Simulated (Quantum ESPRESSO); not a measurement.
The system is NiO2.

```
Ni O
1.0
     2.43770   -1.40705    0.00000
     2.43770    1.40705    0.00000
    -1.60732    0.00000    4.52531
Ni O
1 2
Direct
  0.00000 0.00000 0.00000
  0.26200 0.26200 0.76900
  0.73800 0.73800 0.23100
```

Base run:

```yaml
Program: Quantum ESPRESSO 7.5
Functional: LDA
Potentials_or_basis: GBRV 1.5 LDA
Cutoff: 612 eV
Density_cutoff: 4898 eV
k_mesh: 11 × 11 × 6
Occupations: fermi-dirac, width 0.05 eV
Spin: collinear spin, ferromagnetic start
Starting_moments: "[1.0, 0.0, 0.0] μB"
```

Its results: band gap on the k mesh 0.66 eV, indirect (least direct gap 0.81 eV); pressure -23.4 GPa; net moment 0.00 μB per cell; largest force 2.377 eV/Å.

**Question.** The run is repeated on the same cell with these changes: functional from LDA to PBEsol; potentials or basis from GBRV 1.5 LDA to GBRV 1.5 PBEsol. What comes out?

**Answer.** Band gap on the k mesh 0.71 eV, indirect (least direct gap 0.85 eV); pressure -17.1 GPa; net moment 0.00 μB per cell; largest force 2.076 eV/Å.

Caveats: so large a pressure means that the cell lies far from this level's equilibrium, or that cutoff or potentials fall short; forces of over 1 eV/Å show positions far from the minimum, so gaps and moduli don't describe the material at rest.

A k mesh can miss the band edges.

Wall times with 3 atoms in the input: LDA band structure, 2 min; PBEsol band structure, 2 min. They ran on 2 MPI ranks of Arm Neoverse V2. This isn't a like-for-like benchmark. The hosts were shared with other jobs.
